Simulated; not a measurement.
## SiC with Al replacing Si: a run for the field gradients

```yaml
crystal:
  lattice:
    - [6.152, 0.0, 0.0]
    - [-3.076, 5.327788284, 0.0]
    - [0.0, 0.0, 10.096]
  atoms:
    - { symbol: Al, position: [0.1673343118, 0.333816685, 0.0048241619], spin: 1.0 }
    - { symbol: Si, position: [0.1673416042, 0.3338284059, 0.5017827428] }
    - { symbol: Si, position: [0.1687877061, 0.8345483783, 0.0025450278] }
    - { symbol: Si, position: [0.1669707646, 0.8336454969, 0.5020821486] }
    - { symbol: Si, position: [0.6666338468, 0.3324005899, 0.0025491882] }
    - { symbol: Si, position: [0.6675400475, 0.3342103631, 0.502079596] }
    - { symbol: Si, position: [0.6666254772, 0.8345437437, 0.0025481372] }
    - { symbol: Si, position: [0.6675396688, 0.8336494378, 0.5020813258] }
    - { symbol: Si, position: [0.3334715717, 0.1677060826, 0.2534918715] }
    - { symbol: Si, position: [0.3349989118, 0.1661855834, 0.7522183781] }
    - { symbol: Si, position: [0.3334720224, 0.6660826165, 0.2534969999] }
    - { symbol: Si, position: [0.3349978856, 0.6691271795, 0.7522210628] }
    - { symbol: Si, position: [0.8350869752, 0.1677020341, 0.2534926329] }
    - { symbol: Si, position: [0.832044043, 0.1661800436, 0.7522146195] }
    - { symbol: Si, position: [0.8340121153, 0.6671651166, 0.251672838] }
    - { symbol: Si, position: [0.8340161126, 0.6671675911, 0.7522426544] }
    - { symbol: C, position: [0.1673409908, 0.3338307651, 0.1989545167] }
    - { symbol: C, position: [0.1673498327, 0.3338341299, 0.6900829834] }
    - { symbol: C, position: [0.1677527883, 0.8340320442, 0.1902191368] }
    - { symbol: C, position: [0.1660231927, 0.8331695335, 0.6889377001] }
    - { symbol: C, position: [0.6671431148, 0.3334267423, 0.1902144971] }
    - { symbol: C, position: [0.6680128484, 0.3351678931, 0.6889364187] }
    - { symbol: C, position: [0.6671401823, 0.8340309342, 0.190215463] }
    - { symbol: C, position: [0.6680116605, 0.8331635167, 0.6889380079] }
    - { symbol: C, position: [0.3347500537, 0.1664286195, 0.4412385463] }
    - { symbol: C, position: [0.3404475675, 0.1607377436, 0.9363629479] }
    - { symbol: C, position: [0.3347495909, 0.6686385988, 0.4412422908] }
    - { symbol: C, position: [0.3404370511, 0.6800105399, 0.9363682829] }
    - { symbol: C, position: [0.8325392935, 0.1664282137, 0.44123921] }
    - { symbol: C, position: [0.8211486331, 0.1607306606, 0.9363559955] }
    - { symbol: C, position: [0.8340161129, 0.6671692843, 0.4392119561] }
    - { symbol: C, position: [0.8340199729, 0.6671678941, 0.9399386615] }
magnetization:
  spin_polarized: true
kpoints:
  mp_grid: { grid: [4, 4, 2] }
scf:
  occupations: { method: fermi_dirac, width: 0.01 }
  convergence: { dr2_threshold: 0.0 }
  max_iter: 100
hamiltonian:
  xc: pbe
  pseudopotentials: { kind: paw }
output:
  forces: true
  stress: true
  populations: true
  efg: { quadrupole_moments_barn: { Al: 0.1466 }, contact_densities: true }
```

```sh
dft run input.yaml --threads 4 --pin off --max-ram 8192MiB --backend cpu --events-out ev --progress --plain --runs-dir out
```

Task: Does this calculation finish, and if not, why?

Result: The program refused the input. The input holds an SCF threshold far outside the usual range. The program says:

```
Error: invalid value for `scf.convergence.dr2_threshold`: must be finite and > 0; got 0 eV
```

Against a sound input the change was `scf.convergence.dr2_threshold`: not typed → 0.0; `scf.max_iter`: not typed → 100.

With the sound settings the run converges and gives V_zz (10²¹ V/m²) Al -0.98 (η 0.00), Si2 0.48 (η 0.00), Si3 -0.75 (η 0.61), Si4 0.23 (η 0.26), Si9 -0.94 (η 0.11), Si10 -0.70 (η 0.51), among others; a site carries the number of its first atom in the input. These hold for the positions as typed, which a relaxation reached. The defect repeats with the cell of 32 atoms, so it feels its images: sites between two images don't show the values beside a lone defect, and zeros or small values of η there can come from the images' arrangement. C and Si carry a gradient in the pure host already, so the values there aren't the defect's effect alone. The centre was started off its lattice site, so that it could distort. The defect cell has no gap above 0.1 eV on its mesh, so the values can hang on the smearing and the k-mesh. The cell keeps the host's lattice, where the PBE pressure is 6 GPa. The start moments die out, and the run ends without spin.
